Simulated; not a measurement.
# TiSe2 (CdI2 type): from the first guess to the electronic structure

What volume does TiSe2 (CdI2 type) take, and is it a metal or an insulator at this level? The pressure is brought towards zero step by step, and the electronic structure follows.

Program: an electronic-structure code. Level of theory: DFT r²SCAN, scalar-relativistic, plane waves, PAW (the target; the first runs use scalar-relativistic PBE). These are calculated values, not measurements.

**What was measured.**

From “Effect of Cu intercalation and pressure on excitonic interaction in 1T-TiSe2”, 2019, arxiv:1902.02046, for a bulk crystal of TiSe2 at 300 K: lattice constant a 3.5395 ± 0.0003 Å; lattice constant c 6.0082 ± 0.0004 Å.

How close the calculation comes is told below.

## 1. The starting structure

Symmetry: P-3m1, No. 164, trigonal system. The conventional cell has a = 3.609 Å, b = 3.609 Å, c = 5.822 Å, α = 90.00°, β = 90.00°, γ = 120.00°. Around Ti (site symmetry -3m) lie 6 Se at 2.55 Å. Se (site symmetry 3m) has 3 Ti at 2.55 Å as nearest neighbours.

Structure file:

```cif
data_structure
_symmetry_space_group_name_H-M 'P-3m1'
_symmetry_Int_Tables_number 164
_cell_length_a 3.6088
_cell_length_b 3.6088
_cell_length_c 5.8218
_cell_angle_alpha 90.000
_cell_angle_beta 90.000
_cell_angle_gamma 120.000
_cell_volume 65.66
loop_
_atom_site_label
_atom_site_type_symbol
_atom_site_symmetry_multiplicity
_atom_site_Wyckoff_symbol
_atom_site_fract_x
_atom_site_fract_y
_atom_site_fract_z
_atom_site_occupancy
Ti1 Ti 1 a 0.00000 0.00000 0.00000 1
Se1 Se 2 d 0.33333 0.66667 0.25200 1
```

## 2. Relaxing cell and atoms (PBE, 6×6×4 mesh)

input.yaml reads:

```yaml
crystal:
  lattice:
    - [3.6088233171, 0.0, 0.0]
    - [-1.8044116585, 3.1253326703, 0.0]
    - [0.0, 0.0, 5.8217810115]
  atoms:
    - { symbol: Ti, position: [0.0, 0.0, 0.0] }
    - { symbol: Se, position: [0.3333333333, 0.6666666667, 0.252] }
    - { symbol: Se, position: [0.6666666667, 0.3333333333, 0.748] }
basis:
  ecutwfc: 420
  ecutrho_ratio: 4
kpoints:
  mp_grid: { grid: [6, 6, 4] }
hamiltonian:
  xc: pbe
scf:
  occupations: { method: gaussian, width: 0.05 }
output:
  forces: true
  stress: true
  eigenvalues: true
relax:
  f_tol: 0.03
  max_steps: 60
  cell: { stress_tol: 0.3 }
```

On the command line:

```sh
dft run input.yaml --threads 4 --pin off --max-ram 7168MiB --backend cpu --events-out ev --progress --plain --runs-dir out
```

The program printed:

```text
Warning: RAYON_NUM_THREADS=4 ignored (pool sized by the plan → 4); use --threads N
Engine: dft, x86_64-unknown-linux-gnu
Pseudopotentials: kind: paw
Pseudopotential: Ti, paw, valence charge 12, recommended cutoff 420 eV (normal), Ti.paw
Pseudopotential: Se, paw, valence charge 16, recommended cutoff 420 eV (normal), Se.paw
Functional definition: PBE
  parameter kappa = 0.804
  parameter beta = 0.06672455060314922
  exchange = pbe_x(kappa = kappa, mu = beta*pi^2/3)
  correlation = pbe_c(beta = beta)
Crystal: 3 atoms, lattice volume = 65.663 Å³
Basis set: ecut = 420 eV, 1267 PW (Γ), exchange–correlation on 50×50×80 points (8 copies of the dense FFT grid, shifted against one another)
Bands: 27, of which v1, the nominal top of the filled ones, is band 22 counted from 1 (21 counted from 0)
Symmetry: 12 space group operations
Space group: P-3m1 (ITA 164), of the structure as read, at distance tolerance 4.0e-5 Å
k-points: 24 of 144
Non-local potential: Ti, projectors of the file, l = 0: 3, l = 1: 2, l = 2: 3, l = 3: 1
Non-local potential: Se, projectors of the file, l = 0: 2, l = 1: 2, l = 2: 3, l = 3: 1
PAW form: soft (Blöchl's): semilocal exchange-correlation on the pseudo side does not see the compensation charge
PAW one-centre angular grid: Ti, 590 points (default); XC on 64 Gauss nodes
PAW one-centre angular grid: Se, 590 points (default); XC on 64 Gauss nodes
Initial density: superposition of atomic densities (neutral atoms: chi_scale 0, normalization atom), corrected by the library's trained network
Initial wavefunctions: pseudopotential atomic-orbital guess
Functional: x = pbe(κ = 0.804, μ = 0.2195149727645171), c = pbe(β = 0.06672455060314922)
SCF iter   1: F=—  HF=-13441.100220 eV  |F-HF|=—  |Δ(HF+E_count)|=         —  Δρ=3.84e-3  dr2=2.05e-2  ethr=1.77e-3  ⟨swp⟩=5.7  Hψ=2476  notcnv=0
preconditioner: auto → LDOS  [insulator: Δε(μ)=0.111 eV  Ē_g=7.135 eV  σ=0.050 eV  W_gap=0.56  n_scr=22 (ndim 8)  ℏωp=18.3 eV  f_vac=0.031  D(μ)=1.97/eV (n_scr^D=22)  ε∞_Penn≈7.6  β→1.0]
SCF iter   2: F=—  HF=-13441.099830 eV  |F-HF|=—  |Δ(HF+E_count)|=   3.89e-4  Δρ=2.34e-3  dr2=6.56e-3  ethr=4.66e-5  ⟨swp⟩=2.0  Hψ=974  notcnv=0  defer=18
SCF iter   3: F=—  HF=-13441.099275 eV  |F-HF|=—  |Δ(HF+E_count)|=   5.56e-4  Δρ=4.27e-4  dr2=1.99e-4  ethr=1.49e-5  ⟨swp⟩=1.8  Hψ=667  notcnv=0  defer=18
SCF iter   4: F=—  HF=-13441.099265 eV  |F-HF|=—  |Δ(HF+E_count)|=   9.88e-6  Δρ=5.96e-5  dr2=2.16e-6  ethr=4.52e-7  ⟨swp⟩=1.9  Hψ=676  notcnv=0  defer=18
SCF iter   5: F=—  HF=-13441.099250 eV  |F-HF|=—  |Δ(HF+E_count)|=   1.48e-5  Δρ=2.17e-5  dr2=3.87e-7  ethr=4.91e-9  ⟨swp⟩=2.0  Hψ=1126  notcnv=0  defer=18
SCF iter   6: F=-13441.099250 eV  HF=-13441.099250 eV  |F-HF|=1.26e-8  |Δ(HF+E_count)|=   9.74e-8  Δρ=5.42e-6  dr2=1.33e-8  ethr=2.27e-10  ⟨swp⟩=6.5  Hψ=2627  notcnv=0
SCF 1 converged in 6 iterations: F = -13441.099250 eV  dr2 = 1.33e-8
relax step   1: F+E_penalty+E_count = -13441.09924976 eV  Δ(F+E_penalty+E_count) = +0.000e0 eV  max|allowed force component| = 4.298e-1 eV/Å  Δτ_max = 0.0000 Å  P = +1.693 GPa  Ω = 65.663 Å³  (6 SCF iters, dr2 threshold 1.00e-7 eV, accepted)
Crystal: 3 atoms, lattice volume = 65.099 Å³
Basis set: ecut = 420 eV, 1287 PW (Γ), exchange–correlation on 50×50×80 points (8 copies of the dense FFT grid, shifted against one another)
Initial density: handed on by an earlier stage of this run
Initial wavefunctions: those handed on with the density
iter 1 solved again at ethr=2.64e-4 eV; its pass at ethr=3.10e-3 eV (dr2=1.16e-1 eV) is discarded
SCF iter   1: F=—  HF=-13441.147874 eV  |F-HF|=—  |Δ(HF+E_count)|=         —  Δρ=8.57e-3  dr2=1.18e-1  ethr=2.64e-4  ⟨swp⟩=1.2  Hψ=3293  notcnv=0
preconditioner: auto → LDOS  [metal: Δε(μ)=0.002 eV  Ē_g=6.993 eV  σ=0.050 eV  W_gap=0.03  n_scr=22 (ndim 8)  ℏωp=18.4 eV  f_vac=0.025  D(μ)=1.94/eV (n_scr^D=22)  β→1.0]
SCF iter   2: F=—  HF=-13441.145881 eV  |F-HF|=—  |Δ(HF+E_count)|=   1.99e-3  Δρ=6.47e-3  dr2=8.26e-2  ethr=2.64e-4  ⟨swp⟩=3.0  Hψ=997  notcnv=0
SCF iter   3: F=—  HF=-13441.134973 eV  |F-HF|=—  |Δ(HF+E_count)|=   1.09e-2  Δρ=8.97e-4  dr2=6.97e-4  ethr=1.88e-4  ⟨swp⟩=2.2  Hψ=923  notcnv=0
SCF iter   4: F=—  HF=-13441.135016 eV  |F-HF|=—  |Δ(HF+E_count)|=   4.33e-5  Δρ=2.91e-4  dr2=7.10e-5  ethr=1.58e-6  ⟨swp⟩=2.0  Hψ=1159  notcnv=0
SCF iter   5: F=—  HF=-13441.135052 eV  |F-HF|=—  |Δ(HF+E_count)|=   3.57e-5  Δρ=7.13e-5  dr2=2.82e-6  ethr=1.61e-7  ⟨swp⟩=2.0  Hψ=1149  notcnv=0
SCF iter   6: F=—  HF=-13441.135053 eV  |F-HF|=—  |Δ(HF+E_count)|=   9.53e-7  Δρ=2.95e-5  dr2=4.50e-7  ethr=6.82e-10  ⟨swp⟩=7.0  Hψ=3435  notcnv=0
SCF iter   7: F=-13441.135053 eV  HF=-13441.135053 eV  |F-HF|=3.31e-8  |Δ(HF+E_count)|=   3.18e-8  Δρ=8.75e-6  dr2=2.79e-8  ethr=6.82e-10  ⟨swp⟩=5.8  Hψ=2927  notcnv=0
SCF 2 converged in 7 iterations: F = -13441.135053 eV  dr2 = 2.79e-8
relax step   2: F+E_penalty+E_count = -13441.13505273 eV  Δ(F+E_penalty+E_count) = -3.580e-2 eV  max|allowed force component| = 5.761e-1 eV/Å  Δτ_max = 0.0639 Å  P = -0.876 GPa  Ω = 65.099 Å³  energy of the carried Pulay correction = +4.335e-5 eV  (7 SCF iters, dr2 threshold 3.00e-7 eV, accepted)
Crystal: 3 atoms, lattice volume = 68.710 Å³
Basis set: ecut = 420 eV, 1323 PW (Γ), exchange–correlation on 50×50×80 points (8 copies of the dense FFT grid, shifted against one another)
iter 1 solved again at ethr=6.13e-4 eV; its pass at ethr=3.10e-3 eV (dr2=2.70e-1 eV) is discarded
SCF iter   1: F=—  HF=-13441.226234 eV  |F-HF|=—  |Δ(HF+E_count)|=         —  Δρ=1.19e-2  dr2=2.70e-1  ethr=6.13e-4  ⟨swp⟩=1.0  Hψ=3615  notcnv=0
preconditioner: auto → LDOS  [insulator: Δε(μ)=0.051 eV  Ē_g=7.135 eV  σ=0.050 eV  W_gap=0.51  n_scr=22 (ndim 8)  ℏωp=17.9 eV  f_vac=0.085  D(μ)=1.56/eV (n_scr^D=4)  ε∞_Penn≈7.3  β→1.0]
SCF iter   2: F=—  HF=-13441.219516 eV  |F-HF|=—  |Δ(HF+E_count)|=   6.72e-3  Δρ=1.01e-2  dr2=2.43e-1  ethr=6.13e-4  ⟨swp⟩=3.5  Hψ=1346  notcnv=0
SCF iter   3: F=—  HF=-13441.183872 eV  |F-HF|=—  |Δ(HF+E_count)|=   3.56e-2  Δρ=1.60e-3  dr2=3.24e-3  ethr=5.53e-4  ⟨swp⟩=2.7  Hψ=973  notcnv=0  defer=12
SCF iter   4: F=—  HF=-13441.183753 eV  |F-HF|=—  |Δ(HF+E_count)|=   1.19e-4  Δρ=5.73e-4  dr2=2.36e-4  ethr=7.36e-6  ⟨swp⟩=2.2  Hψ=1077  notcnv=0  defer=12
SCF iter   5: F=—  HF=-13441.183781 eV  |F-HF|=—  |Δ(HF+E_count)|=   2.82e-5  Δρ=1.54e-4  dr2=1.67e-5  ethr=5.37e-7  ⟨swp⟩=2.0  Hψ=1137  notcnv=0  defer=12
SCF iter   6: F=—  HF=-13441.183784 eV  |F-HF|=—  |Δ(HF+E_count)|=   2.70e-6  Δρ=3.02e-5  dr2=4.04e-7  ethr=3.80e-8  ⟨swp⟩=2.0  Hψ=832  notcnv=0  defer=12
SCF iter   7: F=-13441.183784 eV  HF=-13441.183784 eV  |F-HF|=9.61e-9  |Δ(HF+E_count)|=   2.11e-7  Δρ=6.33e-6  dr2=2.53e-8  ethr=6.82e-10  ⟨swp⟩=7.4  Hψ=3165  notcnv=0
SCF 3 converged in 7 iterations: F = -13441.183784 eV  dr2 = 2.53e-8
relax step   3: F+E_penalty+E_count = -13441.18378404 eV  Δ(F+E_penalty+E_count) = -4.873e-2 eV  max|allowed force component| = 1.722e-2 eV/Å  Δτ_max = 0.1048 Å  P = -0.015 GPa  Ω = 68.710 Å³  energy of the carried Pulay correction = -2.282e-4 eV  (7 SCF iters, dr2 threshold 3.00e-7 eV, accepted)
Crystal: 3 atoms, lattice volume = 69.684 Å³
Basis set: ecut = 420 eV, 1335 PW (Γ), exchange–correlation on 50×50×80 points (8 copies of the dense FFT grid, shifted against one another)
iter 1 solved again at ethr=1.75e-5 eV; its pass at ethr=3.10e-3 eV (dr2=7.68e-3 eV) is discarded
SCF iter   1: F=—  HF=-13441.190590 eV  |F-HF|=—  |Δ(HF+E_count)|=         —  Δρ=2.62e-3  dr2=7.50e-3  ethr=1.75e-5  ⟨swp⟩=2.0  Hψ=3702  notcnv=0
preconditioner: auto → LDOS  [metal: Δε(μ)=0.050 eV  Ē_g=7.057 eV  σ=0.050 eV  W_gap=0.50  n_scr=22 (ndim 8)  ℏωp=17.8 eV  f_vac=0.099  D(μ)=1.57/eV (n_scr^D=4)  β→1.0]
SCF iter   2: F=—  HF=-13441.190337 eV  |F-HF|=—  |Δ(HF+E_count)|=   2.53e-4  Δρ=1.45e-3  dr2=5.02e-3  ethr=1.70e-5  ⟨swp⟩=2.2  Hψ=1196  notcnv=0
SCF iter   3: F=—  HF=-13441.189244 eV  |F-HF|=—  |Δ(HF+E_count)|=   1.09e-3  Δρ=1.93e-4  dr2=4.98e-5  ethr=1.14e-5  ⟨swp⟩=2.0  Hψ=858  notcnv=0
SCF iter   4: F=—  HF=-13441.189282 eV  |F-HF|=—  |Δ(HF+E_count)|=   3.79e-5  Δρ=5.39e-5  dr2=1.25e-6  ethr=1.13e-7  ⟨swp⟩=2.2  Hψ=1145  notcnv=0
SCF iter   5: F=—  HF=-13441.189283 eV  |F-HF|=—  |Δ(HF+E_count)|=   1.12e-6  Δρ=2.28e-5  dr2=4.96e-7  ethr=6.82e-10  ⟨swp⟩=6.8  Hψ=3354  notcnv=0
SCF iter   6: F=-13441.189283 eV  HF=-13441.189283 eV  |F-HF|=6.29e-10  |Δ(HF+E_count)|=   7.16e-8  Δρ=3.36e-6  dr2=5.15e-9  ethr=6.82e-10  ⟨swp⟩=5.8  Hψ=2813  notcnv=0
SCF 4 converged in 6 iterations: F = -13441.189283 eV  dr2 = 5.15e-9
relax step   4: F+E_penalty+E_count = -13441.18928269 eV  Δ(F+E_penalty+E_count) = -5.499e-3 eV  max|allowed force component| = 4.035e-2 eV/Å  Δτ_max = 0.0263 Å  P = +0.228 GPa  Ω = 69.684 Å³  energy of the carried Pulay correction = -2.990e-4 eV  (6 SCF iters, dr2 threshold 3.00e-7 eV, accepted)
Crystal: 3 atoms, lattice volume = 70.533 Å³
Basis set: ecut = 420 eV, 1359 PW (Γ), exchange–correlation on 50×50×80 points (8 copies of the dense FFT grid, shifted against one another)
iter 1 solved again at ethr=1.63e-5 eV; its pass at ethr=3.10e-3 eV (dr2=7.19e-3 eV) is discarded
SCF iter   1: F=—  HF=-13441.191464 eV  |F-HF|=—  |Δ(HF+E_count)|=         —  Δρ=1.91e-3  dr2=6.27e-3  ethr=1.63e-5  ⟨swp⟩=2.0  Hψ=3731  notcnv=0
preconditioner: auto → LDOS  [insulator: Δε(μ)=0.059 eV  Ē_g=7.051 eV  σ=0.050 eV  W_gap=0.56  n_scr=22 (ndim 8)  ℏωp=17.7 eV  f_vac=0.117  D(μ)=1.47/eV (n_scr^D=4)  ε∞_Penn≈7.3  β→1.0]
SCF iter   2: F=—  HF=-13441.191376 eV  |F-HF|=—  |Δ(HF+E_count)|=   8.82e-5  Δρ=1.47e-3  dr2=5.71e-3  ethr=1.43e-5  ⟨swp⟩=2.9  Hψ=1382  notcnv=0
SCF iter   3: F=—  HF=-13441.190490 eV  |F-HF|=—  |Δ(HF+E_count)|=   8.86e-4  Δρ=1.79e-4  dr2=4.53e-5  ethr=1.30e-5  ⟨swp⟩=2.0  Hψ=796  notcnv=0
SCF iter   4: F=—  HF=-13441.190522 eV  |F-HF|=—  |Δ(HF+E_count)|=   3.20e-5  Δρ=7.03e-5  dr2=3.31e-6  ethr=1.03e-7  ⟨swp⟩=2.0  Hψ=1100  notcnv=0
SCF iter   5: F=—  HF=-13441.190522 eV  |F-HF|=—  |Δ(HF+E_count)|=   3.11e-7  Δρ=2.36e-5  dr2=4.52e-7  ethr=6.82e-10  ⟨swp⟩=7.8  Hψ=3462  notcnv=0
SCF iter   6: F=-13441.190522 eV  HF=-13441.190522 eV  |F-HF|=1.20e-8  |Δ(HF+E_count)|=   1.11e-8  Δρ=6.42e-6  dr2=2.98e-8  ethr=6.82e-10  ⟨swp⟩=5.7  Hψ=2691  notcnv=0
SCF 5 converged in 6 iterations: F = -13441.190522 eV  dr2 = 2.98e-8
relax step   5: F+E_penalty+E_count = -13441.19052194 eV  Δ(F+E_penalty+E_count) = -1.239e-3 eV  max|allowed force component| = 6.175e-4 eV/Å  Δτ_max = 0.0147 Å  P = +0.047 GPa  Ω = 70.533 Å³  energy of the carried Pulay correction = -3.598e-4 eV  (6 SCF iters, dr2 threshold 3.00e-7 eV, accepted)
Basis set: ecut = 420 eV, 1359 PW (Γ), exchange–correlation on 48×48×90 points (8 copies of the dense FFT grid, shifted against one another)
Initial wavefunctions: pseudopotential atomic-orbital guess (no wavefunctions were taken with the density)
iter 1 solved again at ethr=1.12e-7 eV; its pass at ethr=3.10e-3 eV (dr2=4.95e-5 eV) is discarded
SCF iter   1: F=—  HF=-13441.185292 eV  |F-HF|=—  |Δ(HF+E_count)|=         —  Δρ=9.91e-4  dr2=2.47e-5  ethr=1.12e-7  ⟨swp⟩=3.4  Hψ=3987  notcnv=0
preconditioner: auto → LDOS  [insulator: Δε(μ)=0.057 eV  Ē_g=7.037 eV  σ=0.050 eV  W_gap=0.55  n_scr=22 (ndim 8)  ℏωp=17.7 eV  f_vac=0.115  D(μ)=1.49/eV (n_scr^D=4)  ε∞_Penn≈7.3  β→1.0]
SCF iter   2: F=—  HF=-13441.193058 eV  |F-HF|=—  |Δ(HF+E_count)|=   7.77e-3  Δρ=1.54e-4  dr2=4.01e-5  ethr=5.61e-8  ⟨swp⟩=2.3  Hψ=1182  notcnv=0
SCF iter   3: F=—  HF=-13441.193052 eV  |F-HF|=—  |Δ(HF+E_count)|=   5.12e-6  Δρ=4.67e-5  dr2=3.07e-6  ethr=5.61e-8  ⟨swp⟩=2.0  Hψ=787  notcnv=0
SCF iter   4: F=—  HF=-13441.193051 eV  |F-HF|=—  |Δ(HF+E_count)|=   1.43e-6  Δρ=1.12e-5  dr2=1.45e-7  ethr=6.98e-9  ⟨swp⟩=2.0  Hψ=778  notcnv=0
SCF iter   5: F=—  HF=-13441.193051 eV  |F-HF|=—  |Δ(HF+E_count)|=   4.22e-9  Δρ=2.75e-6  dr2=6.44e-9  ethr=3.30e-10  ⟨swp⟩=2.0  Hψ=1147  notcnv=0
SCF iter   6: F=—  HF=-13441.193051 eV  |F-HF|=—  |Δ(HF+E_count)|=   1.47e-9  Δρ=1.41e-6  dr2=1.89e-9  ethr=2.45e-12  ⟨swp⟩=5.2  Hψ=2463  notcnv=0
SCF iter   7: F=-13441.193051 eV  HF=-13441.193051 eV  |F-HF|=8.73e-11  |Δ(HF+E_count)|=  2.36e-11  Δρ=3.23e-7  dr2=1.52e-10  ethr=2.45e-12  ⟨swp⟩=4.0  Hψ=2055  notcnv=0
SCF 6 converged in 7 iterations: F = -13441.193051 eV  dr2 = 1.52e-10
relax step   6: F+E_penalty+E_count = -13441.19305104 eV  Δ(F+E_penalty+E_count) = -2.529e-3 eV  max|allowed force component| = 2.182e-4 eV/Å  Δτ_max = 0.0000 Å  P = +0.127 GPa  Ω = 70.533 Å³  stress off target by 2.64e-1 GPa  SCF on the basis re-selected at this cell (its energy is not comparable with the rows above)  (7 SCF iters)
basis re-selected at this cell: Δ(F+E_penalty+E_count) = -2.529e-3 eV, ΔP = +0.080 GPa vs the last step (what re-selecting the basis moved, of the pressure what is left beyond the Pulay correction that the steps carried, after the strain that the cell walked since its last selection, with what the two solves' SCF thresholds leave and, on support functions, any second-order correction that the steps lacked; it is no measure of the basis error at this ecutwfc). The dense FFT grid was sized anew with the basis: this SCF ran on 24×24×45 points, the steps before it on 25×25×40, so part of this shift can come from that change (see relax.cell in the input reference). This SCF's stress stands 2.64e-1 GPa from its target on what of the cell is left free (relax.cell.stress_tol is 3.00e-1 GPa) and its largest allowed force component is 2.18e-4 eV/Å (relax.f_tol is 3.00e-2 eV/Å): within both
SCF converged after 7 iterations
Free energy (F): -13441.193051 eV
Harris-Foulkes:  -13441.193051 eV  (|F-HF|=8.73e-11)
Internal energy: -13441.191185 eV  (E = F + TS)
E sigma→0 (E₀):  -13441.192118 eV
Entropy (-TS):   -0.001866 eV (-0.622 meV/atom)
Fermi energy:    8.450805 eV
--- Per-component energies (eV) ---
  E_band       = -972.895460
  E_kinetic    = 508.517448
  E_local      = -6338.345379  (includes V_loc(G=0)·N_el)
  E_nonlocal   = -1185.122479
  E_hartree    = 3046.013202
  E_xc         = -306.560245
  E_vxc        = -319.154948  (∫ρ·V_xc dr)
  E_paw        = -4868.905214  (= ΣΔE_a)
  E_vpaw       = 269.184121  (= ΣTr[D̂ρ^β])
  E_aug_tail   = -0.001094  (compensation charges beyond the density's cutoff)
  E_ewald      = -4296.787423
  E_smearing   = -0.001866  (= −TS)
  E_closure    = 0.000000  (closes the sum)
  Σ components = -13441.193051   (vs F -13441.193051, Δ=0.00e0)
--- Forces (eV/Å), atoms counted from 1 ---
  atom   1  Ti     0.00000000    -0.00000000     0.00000000
  atom   2  Se     0.00000000     0.00000000     0.00021820
  atom   3  Se    -0.00000000    -0.00000000    -0.00021820
  max |Σ_I F_I| component: 1.16e-18 eV/Å
--- Stress (GPa, compression-positive) ---
        0.058996      -0.000000      -0.000000
       -0.000000       0.058996      -0.000000
       -0.000000      -0.000000       0.264110
  P = ⅓ Tr σ = 0.1274 GPa (1.274 kbar)
--- Band table (eV; the first three rows and the last of 24) ---
  k-point 0: bands = ["-49.1631", "-38.7843", "-38.7843", "-38.7840", "-38.7840", "-38.7643", "-38.7643", "-38.7640", "-38.7640", "-38.7541", "-38.7538", "-25.3907", "-25.3735", "-25.3735", "-5.2809", "-4.1760", "3.4924", "6.2691", "6.2691", "8.0264", "8.9222", "8.9222", "8.9466", "8.9466", "9.0743", "11.8512", "11.8512"]
  k-point 1: bands = ["-49.1631", "-38.7843", "-38.7843", "-38.7840", "-38.7840", "-38.7643", "-38.7643", "-38.7640", "-38.7640", "-38.7541", "-38.7538", "-25.3907", "-25.3735", "-25.3735", "-5.2110", "-4.2844", "3.8571", "6.2784", "6.2784", "7.1016", "8.9037", "8.9037", "8.9216", "8.9216", "9.3972", "11.9158", "11.9158"]
  k-point 2: bands = ["-49.1631", "-38.7843", "-38.7843", "-38.7840", "-38.7840", "-38.7642", "-38.7642", "-38.7640", "-38.7640", "-38.7540", "-38.7538", "-25.3907", "-25.3735", "-25.3735", "-5.1220", "-4.4107", "4.4021", "6.2154", "6.2878", "6.2878", "8.8651", "8.8651", "8.9177", "8.9177", "9.5322", "11.9801", "11.9801"]
  k-point 23: bands = ["-49.1552", "-38.7834", "-38.7831", "-38.7831", "-38.7827", "-38.7646", "-38.7646", "-38.7643", "-38.7641", "-38.7529", "-38.7529", "-25.4340", "-25.4340", "-25.3683", "-3.6519", "-3.6519", "4.4214", "4.4214", "4.5990", "5.5918", "6.2866", "6.2866", "9.5923", "9.7728", "9.7728", "11.6248", "11.6248"]
--- Relaxed structure (5 steps of the walk, 5 accepted, 1 SCFs on fresh bases) ---
  F+E_penalty+E_count = -13441.19305104 eV   max|allowed force component| = 2.182e-4 eV/Å   (the final SCF, on the basis selected at the relaxed cell)
  cell:  # Å, volume = 70.5327 Å³
    - [3.533714442535612, -2.8266749558597255e-11, -1.0629865432437021e-28]
    - [-1.7668572212433262, 3.060286476969939, -1.1508850867171043e-17]
    - [-3.4297276671737603e-28, -2.1438360811593568e-17, 6.522245977309521]
  atoms:
    - { symbol: Ti, position: [1.5776105300153725e-33, 2.2595172657496443e-34, 9.932375634135197e-20] }
    - { symbol: Se, position: [0.33333333333333326, 0.6666666666666665, 0.23794991197736293] }
    - { symbol: Se, position: [0.6666666666666666, 0.3333333333333332, 0.762050088022637] }
```

Wall time 4 s (4 threads of AMD EPYC 7R43 (Zen 3), shared host); peak memory 0.47 GiB.

How the relaxation went:

```csv
step,energy from step 1 (meV/atom),largest force component (eV/Å),pressure (GPa),volume (Å³/atom)
1,0.0,0.430,1.69,21.888
2,-11.9,0.576,-0.88,21.700
3,-28.2,0.017,-0.01,22.903
4,-30.0,0.040,0.23,23.228
5,-30.4,0.001,0.05,23.511
6,-31.3,0.000,0.13,23.511
```

Step 1 is the start. Step 6 repeats the geometry before it on a plane-wave basis chosen anew for the final cell, which shifts the energy by -0.8 meV/atom.

Result: volume 23.511 Å³/atom, pressure 0.13 GPa, metallic.

## 3. First run at r²SCAN

input.yaml reads:

```yaml
crystal:
  lattice:
    - [3.5337144425, 0.0, 0.0]
    - [-1.7668572212, 3.060286477, 0.0]
    - [0.0, 0.0, 6.5222459773]
  atoms:
    - { symbol: Ti, position: [0.0, 0.0, 0.0] }
    - { symbol: Se, position: [0.3333333333, 0.6666666667, 0.237949912] }
    - { symbol: Se, position: [0.6666666667, 0.3333333333, 0.762050088] }
basis:
  ecutwfc: 500
  ecutrho_ratio: 4
kpoints:
  mp_grid: { grid: [12, 12, 6] }
hamiltonian:
  xc: r2scan
scf:
  occupations: { method: gaussian, width: 0.05 }
output:
  forces: true
  stress: true
  eigenvalues: true
relax:
  f_tol: 0.02
  max_steps: 40
  cell: { stress_tol: 0.2, fix: [volume] }
```

On the command line:

```sh
dft run input.yaml --threads 4 --pin off --max-ram 7168MiB --backend cpu --events-out ev --progress --plain --runs-dir out
```

The program printed, cut to the lines that bear on the results:

```text
Warning: RAYON_NUM_THREADS=4 ignored (pool sized by the plan → 4); use --threads N
[...]
Pseudopotentials: kind: paw
Pseudopotential: Ti, paw, valence charge 12, recommended cutoff 500 eV (meta_gga), Ti.paw
Pseudopotential: Se, paw, valence charge 16, recommended cutoff 500 eV (meta_gga), Se.paw
Functional definition: r2SCAN
[...]
Crystal: 3 atoms, lattice volume = 70.533 Å³
[...]
  cell:  # Å, volume = 70.5327 Å³
    - [3.5626716828652154, -2.91041541078231e-11, -5.314732877433666e-19]
    - [-1.7813358414074028, 3.0853641827192857, 1.0629465754716923e-18]
    - [-9.809506595226346e-19, 1.6990563820114005e-18, 6.416651798188313]
  atoms:
    - { symbol: Ti, position: [-3.480812340753245e-34, -6.031078715528715e-35, 1.9947769702503532e-19] }
    - { symbol: Se, position: [0.3333333333333333, 0.6666666666666665, 0.23669500091912368] }
    - { symbol: Se, position: [0.6666666666666664, 0.33333333333333326, 0.763304999080876] }
```

Run time: 19 s. Hardware: 4 threads of AMD EPYC 7R43 (Zen 3), shared host; peak memory 0.74 GiB.

How the relaxation went:

```csv
step,energy from step 1 (meV/atom),largest force component (eV/Å),pressure (GPa),volume (Å³/atom)
1,0.0,0.241,-0.57,23.511
2,-0.2,0.316,0.81,23.511
3,-3.3,0.027,-0.10,23.511
4,-3.3,0.004,-0.23,23.511
5,-3.3,0.004,-0.23,23.511
```

Step 1 is the start. Step 5 repeats the geometry before it on a plane-wave basis chosen anew for the final cell, which leaves the energy as it was.

Read off: volume 23.511 Å³/atom, pressure -0.23 GPa, a metal on this mesh.

(Part 1 of 4 ends here.)
